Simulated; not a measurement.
⁴¹K NMR of the central transition in K2PaF7

Cell: an entry of the Crystallography Open Database (COD), ions relaxed with PBE at fixed cell.

Space group C2/c (No. 15); a = 13.7600, b = 6.7420, c = 8.1450 Å, β = 125.17°.

```
site  Wyckoff  site symmetry       x       y       z
   K       8f              1  0.3254  0.0074  0.2551
  Pa       4e              2  0.5000  0.5244  0.2500
  F7       4e              2  0.5000  0.8522  0.2500
  F9       8f              1  0.5763  0.6363  0.5670
 F13       8f              1  0.3867  0.2761  0.0670
 F17       8f              1  0.8220  0.1161  0.1465
```

One atom of each set is listed; the run and its k-mesh use a cell of 20 atoms with edges of 7.66, 7.66, 8.14 Å.

Computed with an electronic-structure code: DFT, PBE, plane waves and PAW, scalar-relativistic, 420 eV cutoff, Γ-centred 4×4×3 k-points, Fermi–Dirac smearing 0.02 eV.

⁴¹K has I = 3/2 and Q = 73.40 mb (Pyykkö 2018); at 23.5 T its Larmor frequency is ν₀ = 25.7 MHz. Only the quadrupole interaction is simulated: positions count from each site's isotropic chemical shift, and J coupling is left out, as are shift anisotropy and dipolar coupling, which fast spinning averages.

Simulated pattern of one K site (fast magic-angle spinning, Gaussian broadening 0.5 kHz):

| offset (kHz) | height |
| --- | --- |
| -16.45 | 0 |
| -15.89 | 1 |
| -15.32 | 7 |
| -14.76 | 14 |
| -14.20 | 18 |
| -13.64 | 19 |
| -13.08 | 20 |
| -12.52 | 21 |
| -11.96 | 22 |
| -11.40 | 23 |
| -10.84 | 25 |
| -10.28 | 27 |
| -9.72 | 29 |
| -9.16 | 35 |
| -8.60 | 66 |
| -8.04 | 99 |
| -7.48 | 100 |
| -6.92 | 94 |
| -6.36 | 70 |
| -5.79 | 57 |
| -5.23 | 50 |
| -4.67 | 45 |
| -4.11 | 41 |
| -3.55 | 38 |
| -2.99 | 35 |
| -2.43 | 33 |
| -1.87 | 32 |
| -1.31 | 30 |
| -0.75 | 29 |
| -0.19 | 20 |
| 0.37 | 2 |
| 0.93 | 0 |

Q: Which |C_Q| and η does the pattern imply?

A: The pattern spans 15.6 kHz before broadening and its centre of gravity is at -6.96 kHz, which fixes P_Q; the places of the horns and steps fix η. That gives P_Q = 2.67 MHz, |C_Q| = 2.38 MHz and η = 0.89. The sign of C_Q can't be read from the pattern.

Time and hardware: a run of the calculation behind this (20 atoms in its input) took 90 s of wall time on one thread of Intel Xeon 6975P-C (Granite Rapids). The command was `dft run input.yaml --threads 1 --pin off --max-ram 3072MiB --backend cpu --events-out ev --progress --plain --runs-dir out`. The host was shared, so the time is rough. The program was a development build.
